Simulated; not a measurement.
# FeO2 (R-3m): a series of runs

One crystal, FeO2, is run at these levels: PBEsol; tasks: single point.

All numbers are computed with an electronic-structure code; they aren't measurements. Logs are shortened: lines on timing, memory, paths and dates and some standing lists are left out, and cuts for length are marked.

## Step 1: Starting point

The structure is trigonal, space group R-3m (No. 166). The conventional cell has a = 2.992 Å, b = 2.992 Å, c = 14.763 Å, α = 90.00°, β = 90.00°, γ = 120.00°. Fe (site symmetry -3m) is surrounded by 6 O at 1.98 Å. O (site symmetry 3m) has 3 Fe at 1.98 Å as nearest neighbours.

The cell comes from a database or a generator and needn't be the stable form of this composition.

## Step 2: Single point, PBEsol, collinear spin, ferromagnetic start

The input, input.yaml:

```yaml
crystal:
  lattice:
    - [1.4958539147, 0.8636316603, 4.9211385085]
    - [-1.4958539147, 0.8636316603, 4.9211385085]
    - [0.0, -1.7272633207, 4.9211385085]
  atoms:
    - { symbol: Fe, position: [0.5, 0.5, 0.5], spin: 3.8 }
    - { symbol: O, position: [0.232084, 0.232084, 0.232084] }
    - { symbol: O, position: [0.767916, 0.767916, 0.767916] }
hamiltonian:
  xc: pbesol
  pseudopotentials: { kind: paw }
magnetization:
  spin_polarized: true
  initial_magnetization: 3.8
  spin_locking: { lock_magnetization: hard }
kpoints:
  mp_grid: { grid: [9, 9, 9] }
scf:
  occupations: { method: fermi_dirac, width: 0.05 }
  lower_state_search: "off"
output:
  forces: true
  stress: true
  eigenvalues: true
  write_density: true
  write_potential: true
  elf: true
  volumetric_format: npy
```

Potentials or basis: built-in PAW.

On the command line:

```
$ dft run input.yaml --threads 2 --pin off --max-ram 5632MiB --backend cpu --events-out ev --progress --plain --runs-dir out
```

Standard output:

```text
Warning: output.stress: scf.convergence.dr2_threshold = 1e-7 eV (the SCF's general default) is looser than the 3e-10 eV advised for a printed stress (1e-10 eV for each atom of the cell: 3). What an SCF threshold leaves in a stress goes as its square root, and in the free energy as the threshold itself, and one threshold admits the most on a small cell: of the crystals measured, under no hybrid functional and no lock of the moments, on runs that ended without the residual-converged pass, on stresses that held no estimate of that error, the worst erred by over 100 MPa in a component at 1e-7 eV an atom and by under 5 at 1e-10. Set scf.convergence.dr2_threshold to 3e-10 eV or tighter. The threshold is an SCF's pass mark: one that does not reach it within its budget of iterations ends unconverged, or closes short of it on a stop that the run arms, and scf.convergence.dr2_threshold's page says what that costs each kind of run
Warning: RAYON_NUM_THREADS=2 ignored (pool sized by the plan → 2); use --threads N
basis.fft_grid_basis auto: the FFT boxes are laid along the combinations [[1, -1, 0], [0, 1, 0], [0, -1, 1]] of the cell's own vectors, 2.992, 5.215 and 2.992 Å long. The dense box has 20×36×20 points. Along the cell's own vectors, as sized, it would have 36×36×36, 3.24 times as many. Of the 12 symmetry operations that the crystal satisfies within crystal.symmetry.tolerance (time reversal apart; of a slab, those that keep its plane) the dense box along the cell's own vectors carries 12, and the one as laid loses 8 of those. basis.fft_grid_basis: typed keeps the cell's own vectors: state it where this run's energies or levels are differenced outside the engine with another run's, or held beside a run that keeps those vectors. Those combinations have planes normal to reciprocal vector 3, as the cell's own vectors have. Each planar average written beside output.write_density, output.write_potential has a row for each plane of the box: 20. The volumetric files lie along those combinations, not along the cell's own vectors: a cube or XSF file states them, and fields.json those of NumPy files.
Engine: dft, x86_64-unknown-linux-gnu
Pseudopotentials: kind: paw
Pseudopotential: Fe, paw, valence charge 16, recommended cutoff 420 eV (normal), Fe.paw
Pseudopotential: O, paw, valence charge 6, recommended cutoff 420 eV (normal), O.paw
Functional definition: PBEsol
  exchange = pbesol_x
  correlation = pbesol_c
Crystal: 3 atoms, lattice volume = 38.145 Å³
Basis set: ecut = 420 eV, 707 PW (Γ), FFT grids on a1−a2, a2, −a2+a3, exchange–correlation on 40×72×40 points (8 copies of the dense FFT grid, shifted against one another)
Bands: 20, of which v1, the nominal top of the filled ones, is band 14 counted from 1 (13 counted from 0)
Symmetry: 12 space group operations
Space group: R-3m (ITA 166), of the structure as read, at distance tolerance 3.4e-5 Å
Magnetic group: BNS 166.97 (UNI 1327), of the structure as read, at distance tolerance 3.4e-5 Å
k-points: 85 of 729
Non-local potential: Fe, projectors of the file, l = 0: 3, l = 1: 2, l = 2: 3, l = 3: 1
Non-local potential: O, projectors of the file, l = 0: 2, l = 1: 2, l = 2: 1
PAW form: soft (Blöchl's): semilocal exchange-correlation on the pseudo side does not see the compensation charge
PAW frozen core: Fe, regenerated for the run's functional, and the local potential with it (the file was generated under x = pbe(κ = 0.804, μ = 0.2195149727645171), c = pbe(β = 0.06672455060314922))
PAW frozen core: O, regenerated for the run's functional, and the local potential with it (the file was generated under x = pbe(κ = 0.804, μ = 0.2195149727645171), c = pbe(β = 0.06672455060314922))
PAW one-centre angular grid: Fe, 590 points (default); XC on 64 Gauss nodes
PAW one-centre angular grid: O, 110 points (default); XC on 64 Gauss nodes
Initial density: superposition of atomic densities (chi_scale 0.1, normalization cell, long waves kept (reshape's long-wave potential 0.18 eV rms))
Starting moments: Σ|m| = 3.8 μB on 1 of 3 sites
Initial wavefunctions: pseudopotential atomic-orbital guess
Functional: x = pbesol(κ = 0.804, μ = 0.12345679012345678), c = pbesol(β = 0.046)
SCF iter   1: F=—  HF=-5570.552520 eV  |F-HF|=—  |Δ(HF+E_count)|=         —  Δρ=2.98e-1 (↑5.59e-2 ↓2.98e-1)  dr2=4.89e1  dr2_m=5.42e0  M=3.800 μB ∫|m|=3.800 μB  β_m=0.30  ethr=3.10e-3  ⟨swp⟩=5.6  Hψ=14724  notcnv=0
preconditioner: auto → none  [metal: Δε(μ)=0.023 eV  Ē_g=14.798 eV  σ=0.050 eV  W_gap=0.12  n_scr=16 (ndim 8)  ℏωp=26.9 eV  f_vac=0.181  D(μ)=4.90/eV (n_scr^D=60)  sad-step TF]
[... 13 lines left out ...]
SCF converged after 13 iterations
Stability checked in part: among states of this total moment the steps that led to this state did not find it unstable. No probe was made; neither looks for a lower state of another moment (fixed_total_moment; see scf.lower_state_search)
Magnetization: 3.8000 μB (15.9000 up, 12.1000 down)
Absolute magnetization: 3.8061 μB (∫|ρ↑−ρ↓|, with the PAW one-centre terms)
Spin contamination: 0.0566 ħ² per cell (⟨S²⟩ above its minimum at these occupations)
Per-site moments (μB) at R_I (Å): [(3.0418959535111845, 0.8163098722788308), (0.2097978622797194, 0.8163098722788312), (0.2097978622797192, 0.8163098722788308)]
Free energy (F): -5568.076177 eV
Harris-Foulkes:  -5568.076177 eV  (|F-HF|=2.48e-8)
Internal energy: -5568.047117 eV  (E = F + TS)
E sigma→0 (E₀):  -5568.061647 eV
Entropy (-TS):   -0.029060 eV (-9.687 meV/atom)
Fermi energy:    5.901137 (↑ 6.129096, ↓ 5.673178) eV
--- Per-component energies (eV) ---
  E_band       = -468.975476
  E_kinetic    = 681.323034
  E_local      = -4498.790519  (includes V_loc(G=0)·N_el)
  E_nonlocal   = 317.156585
  E_hartree    = 1861.606674
  E_xc         = -257.940276
  E_vxc        = -331.862323  (∫ρ·V_xc dr)
  E_paw        = -1634.769069  (= ΣΔE_a)
  E_vpaw       = -360.013650  (= ΣTr[D̂ρ^β])
  E_aug_tail   = 0.005690  (compensation charges beyond the density's cutoff)
  E_ewald      = -2036.889013
  E_core_change = 0.249777  (= ΣΔE_core)
  E_smearing   = -0.029060  (= −TS)
  E_closure    = -0.000000  (closes the sum)
  Σ components = -5568.076177   (vs F -5568.076177, Δ=0.00e0)
--- Forces (eV/Å), atoms counted from 1 ---
  atom   1  Fe     0.00000000     0.00000000    -0.00000000
  atom   2  O      0.00000000     0.00000000    -0.98016926
  atom   3  O      0.00000000    -0.00000000     0.98016926
  max |Σ_I F_I| component: 0.00e0 eV/Å
--- Stress (GPa, compression-positive) ---
      -14.781168       0.000000      -0.000000
        0.000000     -14.781168      -0.000000
       -0.000000      -0.000000      -8.403490
  P = ⅓ Tr σ = -12.6553 GPa (-126.553 kbar)
--- Band table (eV; the first three rows and the last of 170) ---
  k-point 0 ↑: bands = ["-84.5345", "-50.6355", "-50.6102", "-50.6102", "-13.3850", "-11.4463", "-0.4196", "-0.4196", "-0.4165", "1.9449", "1.9449", "3.9584", "4.0909", "4.0909", "4.3302", "6.8139", "6.8139", "11.3276", "14.6659", "18.2032"]
  k-point 1 ↑: bands = ["-84.5339", "-50.6346", "-50.6164", "-50.6117", "-13.2585", "-11.4737", "-0.4182", "-0.3180", "-0.2606", "1.7477", "1.8201", "3.5058", "4.1158", "4.1832", "4.4653", "6.4527", "6.7359", "11.8801", "15.1678", "18.2451"]
  k-point 2 ↑: bands = ["-84.5325", "-50.6328", "-50.6318", "-50.6154", "-12.9178", "-11.5493", "-0.3967", "-0.0640", "0.1595", "1.1456", "1.6131", "3.0723", "4.0053", "4.0106", "4.5643", "5.7917", "6.6198", "13.2025", "16.2881", "18.3414"]
  k-point 84 ↓: bands = ["-80.7039", "-46.8861", "-46.8802", "-46.8695", "-12.7879", "-11.1610", "0.9483", "1.1701", "1.5205", "3.6757", "4.0020", "4.2932", "5.6945", "5.7827", "6.8970", "8.3764", "8.6295", "14.2186", "14.3865", "18.6734"]
```

Wall time 13 s (2 threads of Intel Xeon at 2.50GHz (Skylake/Cascade Lake), shared host); peak memory 0.41 GiB.

What came out:

```yaml
Free_energy: -5568.0762 eV
Pressure: -12.7 GPa
Largest_force: 0.980 eV/Å
Net_moment: 3.80 μB per cell
Absolute_moment: 3.81 μB per cell
Site_moments: Fe +3.04; O +0.21 μB
```

Forces on the atoms (eV/Å):
```
Fe   0.000  0.000  0.000
O    0.000  0.000 -0.980
O    0.000  0.000  0.980
```

Caveat: the pressure holds a Pulay correction of +0.7 GPa for the finite cutoff; the total moment is fixed, so each spin has its own Fermi level; a cell with one magnetic atom can't hold antiferromagnetic order, which such compounds often take; the PAW data sets come from PBE, with cores solved anew for the run's functional, which leaves a small shift of forces and pressure; the thresholds are loose for stress.

## Step 3: Single point, PBEsol, collinear spin, ferromagnetic start

input.yaml: that of step 2 with these lines changed.

```diff
@@ -6,3 +6,3 @@
   atoms:
-    - { symbol: Fe, position: [0.5, 0.5, 0.5], spin: 3.8 }
+    - { symbol: Fe, position: [0.5, 0.5, 0.5], spin: 4.5 }
     - { symbol: O, position: [0.232084, 0.232084, 0.232084] }
@@ -14,3 +14,3 @@
   spin_polarized: true
-  initial_magnetization: 3.8
+  initial_magnetization: 4.5
   spin_locking: { lock_magnetization: hard }
```

Potentials or basis: built-in PAW.

On the command line:

```
$ dft run input.yaml --threads 2 --pin off --max-ram 5632MiB --backend cpu --events-out ev --progress --plain --runs-dir out
```

Standard output:

```text
Warning: output.stress: scf.convergence.dr2_threshold = 1e-7 eV (the SCF's general default) is looser than the 3e-10 eV advised for a printed stress (1e-10 eV for each atom of the cell: 3). What an SCF threshold leaves in a stress goes as its square root, and in the free energy as the threshold itself, and one threshold admits the most on a small cell: of the crystals measured, under no hybrid functional and no lock of the moments, on runs that ended without the residual-converged pass, on stresses that held no estimate of that error, the worst erred by over 100 MPa in a component at 1e-7 eV an atom and by under 5 at 1e-10. Set scf.convergence.dr2_threshold to 3e-10 eV or tighter. The threshold is an SCF's pass mark: one that does not reach it within its budget of iterations ends unconverged, or closes short of it on a stop that the run arms, and scf.convergence.dr2_threshold's page says what that costs each kind of run
Warning: RAYON_NUM_THREADS=2 ignored (pool sized by the plan → 2); use --threads N
basis.fft_grid_basis auto: the FFT boxes are laid along the combinations [[1, -1, 0], [0, 1, 0], [0, -1, 1]] of the cell's own vectors, 2.992, 5.215 and 2.992 Å long. The dense box has 20×36×20 points. Along the cell's own vectors, as sized, it would have 36×36×36, 3.24 times as many. Of the 12 symmetry operations that the crystal satisfies within crystal.symmetry.tolerance (time reversal apart; of a slab, those that keep its plane) the dense box along the cell's own vectors carries 12, and the one as laid loses 8 of those. basis.fft_grid_basis: typed keeps the cell's own vectors: state it where this run's energies or levels are differenced outside the engine with another run's, or held beside a run that keeps those vectors. Those combinations have planes normal to reciprocal vector 3, as the cell's own vectors have. Each planar average written beside output.write_density, output.write_potential has a row for each plane of the box: 20. The volumetric files lie along those combinations, not along the cell's own vectors: a cube or XSF file states them, and fields.json those of NumPy files.
[... 7 set-up lines as earlier in the session ...]
[... 65 lines left out ...]
--- Forces (eV/Å), atoms counted from 1 ---
  atom   1  Fe     0.00000000     0.00000000     0.00000000
  atom   2  O      0.00000000     0.00000000    -0.61419087
  atom   3  O      0.00000000    -0.00000000     0.61419087
  max |Σ_I F_I| component: 0.00e0 eV/Å
--- Stress (GPa, compression-positive) ---
       -7.794056       0.000000       0.000000
       -0.000000      -7.794056      -0.000000
        0.000000      -0.000000      -5.534488
  P = ⅓ Tr σ = -7.0409 GPa (-70.409 kbar)
--- Band table (eV; the first three rows and the last of 170) ---
  k-point 0 ↑: bands = ["-84.4842", "-50.6368", "-50.5428", "-50.5428", "-13.4960", "-11.5785", "-0.5162", "-0.4230", "-0.4230", "1.9762", "1.9762", "3.8762", "4.0042", "4.0042", "4.0938", "6.7754", "6.7754", "11.2687", "14.6158", "18.0895", "22.7150"]
  k-point 1 ↑: bands = ["-84.4836", "-50.6359", "-50.5490", "-50.5443", "-13.3707", "-11.6053", "-0.4353", "-0.3516", "-0.3230", "1.7641", "1.8454", "3.4381", "4.0398", "4.0878", "4.2419", "6.4182", "6.6961", "11.8189", "15.1171", "18.1369", "21.6545"]
  k-point 2 ↑: bands = ["-84.4822", "-50.6336", "-50.5649", "-50.5481", "-13.0333", "-11.6796", "-0.4227", "-0.0741", "0.0691", "1.1285", "1.6315", "3.0347", "3.9232", "3.9506", "4.3597", "5.7477", "6.5751", "13.1382", "16.2374", "18.2556", "20.0308"]
  k-point 84 ↓: bands = ["-80.3320", "-46.5299", "-46.5190", "-46.5129", "-12.5914", "-10.9497", "1.1619", "1.3955", "1.7055", "3.8823", "4.2124", "4.5107", "5.9771", "6.0664", "7.1735", "8.6917", "8.9519", "14.3307", "14.5132", "18.7220", "22.7623"]
```

v_z.tsv:

```text
# z_ang	v_es[eV]	v_tot_up[eV]	v_tot_dn[eV]
# format = dft-planar-average/11
# xc	pbesol
# density_cutoff_ev	1680
# datasets	Fe=:simpson_from_first_knot:soft:shift=-844433	O=:simpson_from_first_knot:soft:shift=-234619
# lattice	1.495853915	0.863631660	4.921138509
# lattice	-1.495853915	0.863631660	4.921138509
# lattice	0.000000000	-1.727263321	4.921138508
# sites	3
# site	26	0.000000000	-0.000000000	7.381707763
# site	8	0.000000000	-0.000000000	3.426352529
# site	8	0.000000000	-0.000000000	11.337062997
0.000000	8.436927e0	-3.817776e-1	-3.162417e-1
0.260773	8.026192e0	-8.478389e-1	-7.746814e-1
0.521546	6.981379e0	-2.058661e0	-1.924141e0
0.782319	5.665869e0	-3.642483e0	-3.373419e0
1.043092	4.184678e0	-5.489159e0	-5.054522e0
1.303865	2.747566e0	-7.352701e0	-6.770626e0
[... 12 lines left out ...]
4.693916	6.981379e0	-2.058661e0	-1.924141e0
4.954689	8.026192e0	-8.478389e-1	-7.746814e-1
```

Run time: 17 s. Hardware: 2 threads of Intel Xeon at 2.50GHz (Skylake/Cascade Lake), shared host; peak memory 0.42 GiB.

What came out:

```yaml
Free_energy: -5567.7198 eV
Pressure: -7.0 GPa
Largest_force: 0.614 eV/Å
Net_moment: 4.50 μB per cell
Absolute_moment: 4.51 μB per cell
Site_moments: Fe +3.29; O +0.40 μB
```

Forces in eV/Å, atoms in the order of the input:
```
Fe   0.000  0.000  0.000
O    0.000  0.000 -0.614
O    0.000  0.000  0.614
```

Stress tensor (GPa, compression positive):
```
-7.79  0.00  0.00
 0.00 -7.79  0.00
 0.00  0.00 -5.53
```

Caveat: the pressure holds a Pulay correction of +0.7 GPa for the finite cutoff; the total moment is fixed, so each spin has its own Fermi level; a cell with one magnetic atom can't hold antiferromagnetic order, which such compounds often take; the PAW data sets come from PBE, with cores solved anew for the run's functional, which leaves a small shift of forces and pressure; the thresholds are loose for stress.

(Continued in part 2 of 2.)
